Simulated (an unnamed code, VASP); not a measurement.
# InAs in two plane-wave programs

Wanted: the spread between two codes on one cell, functional and k mesh. The cell is taken from a series of runs on this material, whose earlier steps may have relaxed, scaled, displaced or heated it; both programs get it as it stands.

Calculated with the unnamed code; plane waves, with VASP 6.6.1 beside it; PBEsol.

### 1. The structure

Symmetry: I-4m2, No. 119, tetragonal system. The conventional cell has a = 4.390 Å, b = 4.390 Å, c = 5.948 Å, α = 90.00°, β = 90.00°, γ = 90.00°. As has 4 In at 2.65 Å nearest. Nearest to In lie 4 As at 2.65 Å. Farther neighbours are not listed.

Structure file:

```cif
data_structure
_symmetry_space_group_name_H-M 'P 1'
_symmetry_Int_Tables_number 1
_cell_length_a 4.2991
_cell_length_b 4.2991
_cell_length_c 4.3903
_cell_angle_alpha 59.296
_cell_angle_beta 59.296
_cell_angle_gamma 61.408
_cell_volume 57.32
loop_
_atom_site_label
_atom_site_type_symbol
_atom_site_fract_x
_atom_site_fract_y
_atom_site_fract_z
_atom_site_occupancy
As1 As 0.75000 0.75000 0.75000 1
In2 In 0.00000 0.00000 0.00000 1
```

### 2. The unnamed code: zone-centre phonons, PBEsol

The unnamed code runs on its PAW soft_1 files.

Second derivatives magnify differences that forces hide, and they need a tight electronic threshold.

input.yaml

```yaml
crystal:
  lattice:
    - [0.0, 3.1044105116, 2.9740709908]
    - [3.1044105116, 0.0, 2.9740709908]
    - [3.1044105116, 3.1044105116, 0.0]
  atoms:
    - { symbol: As, position: [0.75, 0.75, 0.75] }
    - { symbol: In, position: [0.0, 0.0, 0.0] }
kpoints:
  mp_grid: { grid: [12, 12, 12] }
hamiltonian:
  xc: pbesol
  pseudopotentials: { kind: paw, paw: { folder: soft_1 }, xc_functional: pbe }
scf:
  occupations: { method: methfessel_paxton, width: 0.2 }
output:
  eigenvalues: true
phonons:
  method: dfpt
```

The run is started by

```
$ dft run input.yaml --threads 4 --pin off --max-ram 10240MiB --backend cpu --events-out ev --progress --plain --runs-dir out
```

Numbers of over 12 decimals in the logs are rounded to 6 here.

What it wrote:

```text
zone centre: on kpoints.mp_grid the ground state, and the responses unless they are solved on pairs of k-points, stand on 280 of the mesh's 1728 k-points, reduced under 4 symmetry operations, with k and −k counted as one. Each operation leaves every solved displacement unchanged or reverses it
Engine: dft, aarch64-unknown-linux-gnu
Pseudopotentials: kind: paw
Pseudopotential: As, paw, valence charge 15, recommended cutoff 420 eV (normal), soft_1/As.paw
Pseudopotential: In, paw, valence charge 13, recommended cutoff 420 eV (normal), soft_1/In.paw
Functional definition: PBEsol
  exchange = pbesol_x
  correlation = pbesol_c
Crystal: 2 atoms, lattice volume = 57.324 Å³
Basis set: ecut = 420 eV, 1129 PW (Γ), exchange–correlation on 60×60×60 points (8 copies of the dense FFT grid, shifted against one another)
Bands: 18, of which v1, the nominal top of the filled ones, is band 14 counted from 1 (13 counted from 0)
Symmetry: 8 space group operations
k-points: 280 of 1728 (irreducible under 4 space group operations, time reversal used)
Non-local potential: As, projectors of the file, l = 0: 2, l = 1: 2, l = 2: 3, l = 3: 1
Non-local potential: In, projectors of the file, l = 0: 2, l = 1: 2, l = 2: 2, l = 3: 1
PAW form: soft (Blöchl's): semilocal exchange-correlation on the pseudo side does not see the compensation charge
PAW frozen core: As, regenerated for the run's functional, and the local potential with it (the file was generated under x = pbe(κ = 0.804, μ = 0.219515), c = pbe(β = 0.066725))
PAW frozen core: In, regenerated for the run's functional, and the local potential with it (the file was generated under x = pbe(κ = 0.804, μ = 0.219515), c = pbe(β = 0.066725))
PAW one-centre angular grid: As, 590 points (default); XC on 64 Gauss nodes
PAW one-centre angular grid: In, 590 points (default); XC on 64 Gauss nodes
Initial density: superposition of atomic densities (chi_scale 0.1, normalization cell, long waves kept (reshape's long-wave potential 0.00 eV rms))
Initial wavefunctions: pseudopotential atomic-orbital guess
Functional: x = pbesol(κ = 0.804, μ = 0.123457), c = pbesol(β = 0.046)
SCF iter   1: F=—  HF=-10338.974706 eV  |F-HF|=—  |Δ(HF+E_count)|=         —  Δρ=2.77e-2  dr2=3.52e-1  ethr=3.10e-3  ⟨swp⟩=5.2  Hψ=25382  notcnv=0
preconditioner: auto → none  [insulator: Δε(μ)=0.143 eV  Ē_g=14.521 eV  σ=0.200 eV  W_gap=0.56  n_scr=14 (ndim 8)  ℏωp=20.8 eV  f_vac=0.014  D(μ)=0.05/eV (n_scr^D=0)  ε∞_Penn≈3.1]
SCF iter   2: F=—  HF=-10338.899548 eV  |F-HF|=—  |Δ(HF+E_count)|=   7.52e-2  S|Δr|=    0.00e0  Δρ=1.25e-2  dr2=6.46e-2  ethr=1.26e-3  ⟨swp⟩=2.0  Hψ=8336  notcnv=0
SCF iter   3: F=—  HF=-10338.888019 eV  |F-HF|=—  |Δ(HF+E_count)|=   1.15e-2  S|Δr|=    0.00e0  Δρ=1.71e-3  dr2=3.87e-3  ethr=2.31e-4  ⟨swp⟩=2.0  Hψ=7273  notcnv=0
SCF iter   4: F=—  HF=-10338.886646 eV  |F-HF|=—  |Δ(HF+E_count)|=   1.37e-3  S|Δr|=    0.00e0  Δρ=5.72e-4  dr2=1.17e-4  ethr=1.38e-5  ⟨swp⟩=2.0  Hψ=8961  notcnv=0
SCF iter   5: F=—  HF=-10338.886644 eV  |F-HF|=—  |Δ(HF+E_count)|=   1.75e-6  S|Δr|=    0.00e0  Δρ=1.88e-4  dr2=7.70e-6  ethr=4.19e-7  ⟨swp⟩=2.0  Hψ=8957  notcnv=0
SCF iter   6: F=—  HF=-10338.886652 eV  |F-HF|=—  |Δ(HF+E_count)|=   7.87e-6  S|Δr|=    0.00e0  Δρ=2.01e-5  dr2=1.12e-7  ethr=2.75e-8  ⟨swp⟩=2.0  Hψ=6011  notcnv=0
SCF iter   7: F=—  HF=-10338.886653 eV  |F-HF|=—  |Δ(HF+E_count)|=   8.91e-7  S|Δr|=    0.00e0  Δρ=4.75e-6  dr2=1.20e-8  ethr=3.99e-10  ⟨swp⟩=2.0  Hψ=8961  notcnv=0
SCF iter   8: F=—  HF=-10338.886653 eV  |F-HF|=—  |Δ(HF+E_count)|=   9.60e-9  S|Δr|=    0.00e0  Δρ=9.86e-7  dr2=3.38e-10  ethr=4.27e-11  ⟨swp⟩=2.0  Hψ=8960  notcnv=0
SCF iter   9: F=—  HF=-10338.886653 eV  |F-HF|=—  |Δ(HF+E_count)|=  8.55e-11  S|Δr|=    0.00e0  Δρ=1.60e-7  dr2=1.14e-11  ethr=1.21e-12  ⟨swp⟩=2.0  Hψ=8962  notcnv=0
SCF iter  10: F=-10338.886653 eV  HF=-10338.886653 eV  |F-HF|=3.64e-12  |Δ(HF+E_count)|=  1.82e-11  S|Δr|=    0.00e0  Δρ=2.26e-8  dr2=1.72e-13  ethr=1.00e-12  ⟨swp⟩=5.5  Hψ=19367  notcnv=0
SCF 1 converged in 10 iterations: F = -10338.886653 eV  dr2 = 1.72e-13
  greatest PAW one-centre occupation: 0.999 electrons in one spin orbital (limit 2), on the As atom at site 0 (counted from 0), in its partial waves of l = 2
DFPT response loops at Γ: preconditioner auto → Kerker (q_TF=auto, 2.421 Å⁻¹) (partly filled bands, converged f_vac=0.098); β = 1.00, the filter's whole step (`scf.mixing.beta` (0.50) is not read by the response loops under this deck's `scf.mixing.preconditioner`; to damp them name `kerker` or `kerker_dos`, under which they read `scf.mixing.beta`, and type it under 1.00, their step now; both keys bind the ground state too); Broyden in place of MSR1
SCF converged after 10 iterations
Stability not checked: this state was not tested for a lower state beside it, because cold or Methfessel-Paxton smearing, or corrected tetrahedra, fill the levels in a way that the test cannot read (fill_not_monotonic; see scf.lower_state_search)
Free energy (F): -10338.886653 eV
Harris-Foulkes:  -10338.886653 eV  (|F-HF|=3.64e-12)
Internal energy: -10338.887155 eV  (E = F + TS)
E sigma→0 (E₀):  -10338.886778 eV
Entropy (-TS):   0.000503 eV (0.251 meV/atom)
Fermi energy:    7.136216 eV
Step filling:    the computed levels leave a gap of 0.1462 eV = 0.7 smearing widths at the electron count; against every level under it full and every level over it empty, smearing changes F+E_penalty+E_count by +0.223 meV and its σ→0 estimate by +0.097 meV
--- Per-component energies (eV) ---
  E_band       = -331.845613
  E_kinetic    = 316.065423
  E_local      = -3526.420450  (includes V_loc(G=0)·N_el)
  E_nonlocal   = -63.464286
  E_hartree    = 1747.882282
  E_xc         = -211.145573
  E_vxc        = -162.700051  (∫ρ·V_xc dr)
  E_paw        = -6109.487097  (= ΣΔE_a)
  E_vpaw       = -391.090987  (= ΣTr[D̂ρ^β])
  E_aug_tail   = 0.000151  (compensation charges beyond the density's cutoff)
  E_ewald      = -2493.519939
  E_core_change = 1.202334  (= ΣΔE_core)
  E_smearing   = 0.000503  (= −TS)
  E_closure    = -0.000000  (closes the sum)
  Σ components = -10338.886653   (vs F -10338.886653, Δ=0.00e0)
--- Band table (eV; the first three rows and the last of 280) ---
  k-point 0: bands = [... 10 lower, -4.5926, 6.5865, 7.0016, 7.0016, 7.1903, 10.8703, 10.9550, 10.9550]
  k-point 1: bands = [... 10 lower, -4.5242, 5.6875, 6.9093, 7.0442, 7.7346, 10.8826, 11.0794, 11.0797]
  k-point 2: bands = [... 10 lower, -4.3269, 4.5239, 6.6839, 6.8514, 8.1435, 11.1410, 11.3532, 11.4521]
  k-point 279: bands = [... 10 lower, -2.6429, 1.5071, 4.6979, 4.6979, 8.4522, 8.8054, 16.0347, 16.0347]
--- Phonons (Γ-DFPT): 4 representative perturbations + reference, on 280 of 1728 k-points (Σ response iterations 12) ---
  k mesh reduced under 4 symmetry operations, with k and −k counted as one. Each operation leaves every solved displacement unchanged or reverses it
  ASR residual: 6.970e-5 → 0.000e0 eV/Å²; symmetrization residual: 1.914e-5 eV/Å²
  ASR residual per site (eV/Å²): 4.54e-5 6.97e-5
  Γ frequencies (cm⁻¹): 0.00 0.00 0.00 202.13 203.94 203.94
  non-analytic LO–TO correction: not included (Born effective charges unavailable; polar crystals: no LO–TO splitting at Γ)
```

Elapsed: 29 s, on 4 threads of Arm Neoverse V2, shared host; peak memory 1.1 GiB.

The column dr2 measures how far the density is from self-consistency, as an energy; F and HF (Harris–Foulkes) agree once it is small.

(Part 1 of 2 ends here.)

[Lines on the potential files, build, host, timing and source positions are cut from VASP's logs without a mark.]

[Logs are printed without paths, hosts, clocks, repeated set-up lines and the standing remarks that a program may print on its own settings, such as how far it seeks lower states.]

[Hosts, paths, dates, database ids (printed as entryN), source tags and the programs' standing remarks are cut or masked in the printed files.]

[VASP runs that did not converge can be left out without a line of their own.]
